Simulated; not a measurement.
A plane-wave DFT run (scalar-relativistic PAW potentials unless the input names others): input and command.

```yaml
crystal:
  lattice:
    - [4.5038512556, 0.0, 0.0]
    - [0.0, 4.5038512556, 0.0]
    - [0.0, 0.0, 4.5038512556]
  atoms:
    - { symbol: Ca, position: [0.0, 0.0, 0.0] }
    - { symbol: Zn, position: [0.5, 0.5, 0.0] }
    - { symbol: Zn, position: [0.5, 0.0, 0.5] }
    - { symbol: Zn, position: [0.0, 0.5, 0.5] }
basis:
  ecutwfc: 420
kpoints:
  mp_grid: { grid: [10, 10, 10] }
hamiltonian:
  xc: pbe
scf:
  occupations: { method: gaussian, width: 0.1 }
  mixing: { preconditioner: kerker }
output:
  forces: true
  eigenvalues: true
  stress: true
```

```bash
dft run input.yaml --threads 1 --pin off --max-ram 1331MiB --backend cpu --events-out ev --progress --plain --runs-dir out
```

Abridged log:
```
Basis set: ecut = 420 eV, 1791 PW (Γ), exchange–correlation on 64×64×64 points (8 copies of the dense FFT grid, shifted against one another)
Bands: 28, of which v1, the nominal top of the filled ones, is band 23 counted from 1 (22 counted from 0)
Symmetry: 48 space group operations
k-points: 56 of 1000
SCF iter   1: F=—  HF=-11774.232702 eV  |F-HF|=—  |Δ(HF+E_count)|=         —  Δρ=8.80e-4  dr2=1.37e-3  ethr=1.77e-3  ⟨swp⟩=6.9  Hψ=7100  notcnv=0
SCF iter   2: F=—  HF=-11774.233238 eV  |F-HF|=—  |Δ(HF+E_count)|=   5.36e-4  Δρ=6.52e-4  dr2=6.35e-4  ethr=2.98e-6  ⟨swp⟩=2.6  Hψ=3125  notcnv=0
SCF iter   3: F=—  HF=-11774.233296 eV  |F-HF|=—  |Δ(HF+E_count)|=   5.81e-5  Δρ=5.67e-4  dr2=2.57e-4  ethr=1.38e-6  ⟨swp⟩=2.0  Hψ=2578  notcnv=0
SCF iter   4: F=—  HF=-11774.233183 eV  |F-HF|=—  |Δ(HF+E_count)|=   1.13e-4  Δρ=1.18e-4  dr2=2.72e-5  ethr=5.58e-7  ⟨swp⟩=2.0  Hψ=2542  notcnv=0
SCF iter   5: F=—  HF=-11774.233197 eV  |F-HF|=—  |Δ(HF+E_count)|=   1.35e-5  Δρ=6.97e-5  dr2=3.57e-6  ethr=5.91e-8  ⟨swp⟩=2.0  Hψ=1836  notcnv=0
SCF iter   6: F=—  HF=-11774.233198 eV  |F-HF|=—  |Δ(HF+E_count)|=   9.70e-7  Δρ=1.47e-5  dr2=3.14e-7  ethr=7.75e-9  ⟨swp⟩=2.0  Hψ=2542  notcnv=0
SCF iter   7: F=-11774.233198 eV  HF=-11774.233198 eV  |F-HF|=1.70e-8  |Δ(HF+E_count)|=   1.62e-9  Δρ=5.65e-6  dr2=3.66e-8  ethr=2.17e-10  ⟨swp⟩=5.7  Hψ=6275  notcnv=0
SCF 1 converged in 7 iterations: F = -11774.233198 eV  dr2 = 3.66e-8
SCF converged after 7 iterations
Free energy (F): -11774.233198 eV
Harris-Foulkes:  -11774.233198 eV  (|F-HF|=1.70e-8)
Internal energy: -11774.224545 eV  (E = F + TS)
E sigma→0 (E₀):  -11774.228871 eV
Entropy (-TS):   -0.008653 eV (-2.163 meV/atom)
Fermi energy:    7.221667 eV
--- Forces (eV/Å), atoms counted from 1 ---
  atom   1  Ca     0.00000000     0.00000000     0.00000000
  atom   2  Zn     0.00000000     0.00000000     0.00000000
  atom   3  Zn     0.00000000     0.00000000     0.00000000
  atom   4  Zn     0.00000000     0.00000000     0.00000000
--- Stress (GPa, compression-positive) ---
       -3.597268       0.000000       0.000000
        0.000000      -3.597268       0.000000
        0.000000       0.000000      -3.597268
  P = ⅓ Tr σ = -3.5973 GPa (-35.973 kbar)
```

Apart from outputs and empty bands, the input differs from a reference run on usual settings in scf.mixing.preconditioner: not typed → "kerker". The reference, at the same geometry (not necessarily relaxed), gave pressure -3.60 GPa, largest force 0.000 eV/Å, no gap on the mesh. This run converged in 7 SCF iterations (reference: 7) with an energy at zero smearing within 0.01 meV/atom of the reference's, pressure -3.60 GPa, largest force 0.000 eV/Å, no gap on the mesh.

Run times: of two timed runs behind this (inputs of 4 atoms), the shorter took 18 s of wall time and the longer 21 s, on one thread (processor not recorded). Among them: PBE single point, 21 s. The program was a development build.
